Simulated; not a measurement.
A plane-wave DFT run (scalar-relativistic PAW potentials unless the input names others): input and command.

```yaml
crystal:
  lattice:
    - [3.2790275604, 0.0, 0.0]
    - [-1.6395137802, 2.839721167, 0.0]
    - [0.0, 0.0, 12.7886113462]
  atoms:
    - { symbol: W, position: [0.3509406958, 0.7018813917, 0.2421805427] }
    - { symbol: W, position: [0.6666666667, 0.3333333333, 0.75] }
    - { symbol: Se, position: [0.3333333333, 0.6666666667, 0.6182912225] }
    - { symbol: Se, position: [0.6666666667, 0.3333333333, 0.1182912225] }
    - { symbol: Se, position: [0.3333333333, 0.6666666667, 0.8817087775] }
    - { symbol: Se, position: [0.6666666667, 0.3333333333, 0.3817087775] }
basis:
  ecutwfc: 420
kpoints:
  mp_grid: { grid: [12, 12, 2] }
hamiltonian:
  xc: pbe
  dispersion: d3bj
scf:
  occupations: { method: fermi_dirac, width: 0.3 }
  n_extra_bands: 0
  max_iter: 100
output:
  forces: true
  eigenvalues: true
  stress: true
```

```bash
dft run input.yaml --threads 2 --pin off --max-ram 5120MiB --backend cpu --events-out ev --progress --plain --runs-dir out
```

Question: What is wrong with this input?

Answer: The program refuses it, because of too few bands (scf.n_extra_bands: not typed → 0). Also changed, but not at fault: scf.occupations: {"method": "gaussian", "width": 0.05} → {"method": "fermi_dirac", "width": 0.3}. With the sound run's settings it is accepted.

Abridged log:
```
Error: inconsistent input (scf.n_extra_bands, scf.occupations.method): n_bands = 46 leaves no empty band above the 46 bands per channel that the deck's 92 electrons occupy, and the occupations search for the Fermi level (a smearing at a finite width, or tetrahedra): a level found among occupied bands alone can fill a metal as an insulator; raise scf.n_extra_bands until at least 47 bands are solved (omitted, it auto-derives to 60) (see scf.n_extra_bands in the input reference)
```